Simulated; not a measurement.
## Magnetic orders of VIr3

The calculation used DFT PBE, scalar-relativistic, plane waves, PAW.

```xyz
4
Lattice="3.8120 0.0000 0.0000 0.0000 3.8120 0.0000 0.0000 0.0000 3.8120" Properties=species:S:1:pos:R:3 pbc="T T T"
V     0.0000    0.0000    0.0000
Ir    0.0000    1.9060    1.9060
Ir    1.9060    0.0000    1.9060
Ir    1.9060    1.9060    0.0000
```

* plane-wave cutoff: 420 eV
* Γ-centred k-mesh: 12×12×12
* occupation rule: Gaussian smearing, 0.1 eV
* list of starting moments (μB, in atom order): 3.5 0 0 0
* check for lower electronic states after the SCF: off

All runs keep this geometry, which isn't relaxed for the lowest state (largest force there 0.000 eV/Å, pressure 5.8 GPa) and needn't be a stable compound; relaxing each order can shift differences of a few meV. A propagation vector, in units of the reciprocal vectors, doubles the cell, which takes an equally dense mesh. Site moments are spin moments in atom-centred spheres that scale with the neighbour distance. The states are those that the runs reached from these starts; a lower one can exist.

**Question.** Starts tried: no spin; large parallel starting moments; antiferromagnetic, doubled cell, propagation vector (0, 0, 1/2). Which state comes out lowest, and what are the moments?

**Answer.** All starts lose their moments; the cell is non-magnetic at this level.

| start | ends | energy above lowest (meV/atom) | site moments (μB) | gap on mesh (eV) | P (GPa) |
| --- | --- | --- | --- | --- | --- |
| no spin | non-magnetic | 0.00 | none over 0.05 | metal | 5.8 |
| large parallel starting moments | non-magnetic | 0.00 | none over 0.05 | metal | 5.8 |
| antiferromagnetic, doubled cell, propagation vector (0, 0, 1/2) | non-magnetic | 0.00 | none over 0.05 | metal | 5.8 |

Cost: 3 runs of about 3.9 core-minutes in all, on Arm Neoverse V1 (shared hosts).